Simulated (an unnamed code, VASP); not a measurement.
# SnO2: VASP beside the unnamed code

Contents of INCAR:

```
SYSTEM = SnO2
PREC = Accurate
ENCUT = 600
EDIFF = 1E-7
ISMEAR = 0
SIGMA = 0.02
LREAL = .False.
LASPH = .True.
NELM = 100
ALGO = Normal
ISIF = 3
LWAVE = .False.
LCHARG = .False.
GGA = PE
IVDW = 12
IBRION = 2
NSW = 100
EDIFFG = -0.005
```

Contents of KPOINTS:

```
Automatic mesh
0
Gamma
  9 9 4
  0 0 0
```

Contents of POSCAR:

```
SnO2
1.0
    3.2305756168      0.0000000000      0.0000000000
   -1.6152878084      2.7977605530      0.0000000000
    0.0000000000      0.0000000000     10.7905620000
Sn O
2 4
Direct
    0.0000000000      0.0000000000      0.5000000000
    0.0000000000      0.0000000000      0.0000000000
    0.6666666700      0.3333333300      0.4058620000
    0.6666666700      0.3333333300      0.0941380000
    0.3333333300      0.6666666700      0.5941380000
    0.3333333300      0.6666666700      0.9058620000
```

Input for the unnamed code:

```yaml
crystal:
  lattice:
    - [3.2305756168, 0.0, 0.0]
    - [-1.6152878084, 2.797760553, 0.0]
    - [0.0, 0.0, 10.790562]
  atoms:
    - { symbol: Sn, position: [0.0, 0.0, 0.5] }
    - { symbol: Sn, position: [0.0, 0.0, 0.0] }
    - { symbol: O, position: [0.66666667, 0.33333333, 0.405862] }
    - { symbol: O, position: [0.66666667, 0.33333333, 0.094138] }
    - { symbol: O, position: [0.33333333, 0.66666667, 0.594138] }
    - { symbol: O, position: [0.33333333, 0.66666667, 0.905862] }
basis:
  ecutwfc: 520.0
kpoints:
  mp_grid: { grid: [9, 9, 4] }
hamiltonian:
  xc: pbe
  dispersion: d3bj
scf:
  occupations: { method: gaussian, width: 0.02 }
output:
  forces: true
  stress: true
  eigenvalues: true
relax:
  adjacent_minimum: "off"
  f_tol: 0.005
  max_steps: 80
  cell: { stress_tol: 0.05 }
```

Measurements of this composition are mostly on another form, of space group No. 136.

Alike in both runs: task relaxation of cell and atoms; functional PBE; dispersion D3(BJ); k mesh 9 × 9 × 4; occupations gaussian, width 0.02 eV; no spin polarisation.

|  | VASP | unnamed code |
| --- | --- | --- |
| version | VASP 6.6.1 | unnamed code |
| potentials or method | VASP PAW PBE potentials, release 64 (Sn_d, O) | scalar-relativistic, plane waves, PAW |
| plane-wave cutoff (eV) | 600 | 520 |
| valence electrons in the cell | 52 | 52 |

|  | VASP | unnamed code | unnamed code less VASP |
| --- | --- | --- | --- |
| gap on the k mesh at the Fermi level, each at its own relaxed structure (eV) | 1.99 | 2.08 | +0.088 |
| relaxed volume (Å³/atom) | 15.26 | 15.38 | +0.119 |
| relaxed cell length with the largest relative difference (Å) | 10.232 | 10.333 | +0.1006 |
| energy change over the relaxation (meV/atom) | -4 | -3 | +0.7 |

Caveats: spin-orbit coupling is left out, which moves the levels of the heavy elements; an odd mesh through Γ misses points on the zone boundary, where band edges often lie. As with any semilocal functional, this PBE gap is likely too small.

How long it took:

|  | VASP | unnamed code |
| --- | --- | --- |
| wall time | not given | 29 s |
| run on | 1 core | 2 threads |
| processor | Intel Xeon Platinum 8259CL (Skylake/Cascade Lake) | Arm Neoverse V1 |
| launch command | `mpirun -np 1 vasp_std > vasp.out` | `dft run input.yaml --threads 2 --pin off --max-ram 4096MiB --backend cpu --events-out ev --progress --plain --runs-dir out` |

Each run was timed once on a host shared with other jobs, which can slow it. The unnamed code's time covers its whole relaxation, of 6 steps. The unnamed code was a development build. These times show the scale of the cost.
